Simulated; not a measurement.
Wanted: an ASE script for a run.

```
Task                                : band structure
Functional                          : revPBE
Dispersion                          : D4
Potentials or basis                 : built-in PAW small core
Cutoff                              : 499 eV
Density cutoff                      : 1997 eV
k mesh                              : 5 × 5 × 5
Occupations                         : fermi-dirac, width 0.1 eV
Spin                                : no spin polarisation
Driver                              : chain
Path                                : [["G", "X", "W", "K", "G", "L", "U", "W", "L", "K"], ["U", "X"]]
Points for each segment of the path : 4
```

The structure of AlP lies in AlP.cif:

```cif
data_AlP
_cell_length_a 5.45100000
_cell_length_b 5.45100000
_cell_length_c 5.45100000
_cell_angle_alpha 90.00000000
_cell_angle_beta 90.00000000
_cell_angle_gamma 90.00000000
_space_group_name_H-M_alt 'F-43m'
_space_group_name_Hall 'F -4 2 3'
_space_group_IT_number 216
loop_
_space_group_symop_operation_xyz
'x,y,z'
'y,-x,-z'
'-x,-y,z'
'-y,x,-z'
'x,-y,-z'
'y,x,z'
'-x,y,-z'
'-y,-x,z'
'z,x,y'
'-z,y,-x'
'z,-x,-y'
'-z,-y,x'
'-z,x,-y'
'z,y,x'
'-z,-x,y'
'z,-y,-x'
'y,z,x'
'-x,-z,y'
'-y,z,-x'
'x,-z,-y'
'-y,-z,x'
'x,z,y'
'y,-z,-x'
'-x,z,-y'
'x,y+1/2,z+1/2'
'y,-x+1/2,-z+1/2'
'-x,-y+1/2,z+1/2'
'-y,x+1/2,-z+1/2'
'x,-y+1/2,-z+1/2'
'y,x+1/2,z+1/2'
'-x,y+1/2,-z+1/2'
'-y,-x+1/2,z+1/2'
'z,x+1/2,y+1/2'
'-z,y+1/2,-x+1/2'
'z,-x+1/2,-y+1/2'
'-z,-y+1/2,x+1/2'
'-z,x+1/2,-y+1/2'
'z,y+1/2,x+1/2'
'-z,-x+1/2,y+1/2'
'z,-y+1/2,-x+1/2'
'y,z+1/2,x+1/2'
'-x,-z+1/2,y+1/2'
'-y,z+1/2,-x+1/2'
'x,-z+1/2,-y+1/2'
'-y,-z+1/2,x+1/2'
'x,z+1/2,y+1/2'
'y,-z+1/2,-x+1/2'
'-x,z+1/2,-y+1/2'
'x+1/2,y,z+1/2'
'y+1/2,-x,-z+1/2'
'-x+1/2,-y,z+1/2'
'-y+1/2,x,-z+1/2'
'x+1/2,-y,-z+1/2'
'y+1/2,x,z+1/2'
'-x+1/2,y,-z+1/2'
'-y+1/2,-x,z+1/2'
'z+1/2,x,y+1/2'
'-z+1/2,y,-x+1/2'
'z+1/2,-x,-y+1/2'
'-z+1/2,-y,x+1/2'
'-z+1/2,x,-y+1/2'
'z+1/2,y,x+1/2'
'-z+1/2,-x,y+1/2'
'z+1/2,-y,-x+1/2'
'y+1/2,z,x+1/2'
'-x+1/2,-z,y+1/2'
'-y+1/2,z,-x+1/2'
'x+1/2,-z,-y+1/2'
'-y+1/2,-z,x+1/2'
'x+1/2,z,y+1/2'
'y+1/2,-z,-x+1/2'
'-x+1/2,z,-y+1/2'
'x+1/2,y+1/2,z'
'y+1/2,-x+1/2,-z'
'-x+1/2,-y+1/2,z'
'-y+1/2,x+1/2,-z'
'x+1/2,-y+1/2,-z'
'y+1/2,x+1/2,z'
'-x+1/2,y+1/2,-z'
'-y+1/2,-x+1/2,z'
'z+1/2,x+1/2,y'
'-z+1/2,y+1/2,-x'
'z+1/2,-x+1/2,-y'
'-z+1/2,-y+1/2,x'
'-z+1/2,x+1/2,-y'
'z+1/2,y+1/2,x'
'-z+1/2,-x+1/2,y'
'z+1/2,-y+1/2,-x'
'y+1/2,z+1/2,x'
'-x+1/2,-z+1/2,y'
'-y+1/2,z+1/2,-x'
'x+1/2,-z+1/2,-y'
'-y+1/2,-z+1/2,x'
'x+1/2,z+1/2,y'
'y+1/2,-z+1/2,-x'
'-x+1/2,z+1/2,-y'
loop_
_atom_site_label
_atom_site_type_symbol
_atom_site_symmetry_multiplicity
_atom_site_Wyckoff_symbol
_atom_site_fract_x
_atom_site_fract_y
_atom_site_fract_z
_atom_site_occupancy
P1 P 4 c 0.2500000000 0.2500000000 0.2500000000 1
Al1 Al 4 a 0.0000000000 0.0000000000 0.0000000000 1
```

The input as run:

run.py

```python
import json

import ase.io
import numpy as np
import spglib

import dft as az

atoms = ase.io.read("AlP.cif")
cell, frac, numbers = spglib.find_primitive((atoms.cell[:], atoms.get_scaled_positions(), atoms.numbers), symprec=1e-5)
atoms = ase.Atoms(numbers, cell=cell, scaled_positions=frac, pbc=True)

calculation = (
    az.Crystal.from_ase(atoms)
    .calculation()
    .basis(cutoff=499.3289376138798)
    .kpoints(5, 5, 5)
    .functional("revpbe", dispersion="d4")
    .pseudopotentials(kind="paw", core="small")
    .scf(extra_bands=6)
    .occupations(method="fermi_dirac", width=0.1)
    .band_structure(path=(((0.0, 0.0, 0.0), (0.5, 0.0, 0.5), (0.5, 0.25, 0.75), (0.375, 0.375, 0.75), (0.0, 0.0,
        0.0), (0.5, 0.5, 0.5), (0.625, 0.25, 0.625), (0.5, 0.25, 0.75), (0.5, 0.5, 0.5), (0.375, 0.375, 0.75)),
        ((0.625, 0.25, 0.625), (0.5, 0.0, 0.5))), intervals=4)
    .forces()
    .stress()
    .band_table(publish=True)
)
outcome = calculation.run(threads=2, events_out="events.jsonl")

report = outcome.report
for line in open("events.jsonl"):
    event = json.loads(line)
    if event["event"] == "scf_iter":
        d = event["data"]
        print(f"SCF {d['iter']:3d}  HF = {d['harris_foulkes_ev']:.6f} eV  dr2 = {d['dr2_ev']:.2e} eV")
    elif event["event"] in ("relax_step", "md_step"):
        d = event["data"]
        print(f"{event['event']} {d['step']:3d}  E = {d['lagrangian_ev']:.6f} eV")
np.set_printoptions(precision=5, suppress=True, linewidth=110)
print("converged:", report["converged"], "after", report["n_iterations"], "iterations")
print(f"free energy {report['free_energy_ev']:.6f} eV, Fermi level {report['fermi_energy_ev']:.4f} eV")
for key in ("band_edges_ev", "magnetization_mub", "site_moments_mub", "site_moments_nc_mub", "forces_ev_ang",
                "stress_gpa"):
    if report.get(key) is not None:
        print(key, np.array(report[key]), sep="\n")
```

Potentials or basis: built-in PAW small core.

Launch:

```console
$ python run.py
```

It gave:

| Quantity | Value |
| --- | --- |
| Pressure | -1.0 GPa |
| Band gap on the k mesh | 1.87 eV, indirect (least direct gap 3.45 eV) |
| Band gap along the path | 1.62 eV, indirect (least direct gap 3.45 eV) |

Caveat: the k mesh misses the band edges, so the gap on the mesh is wider than the one along the path.

It took 1.6 s on 2 threads of Intel(R) Xeon(R) Platinum 8488C (Sapphire Rapids), on a shared host, peak memory 0.43 GiB.
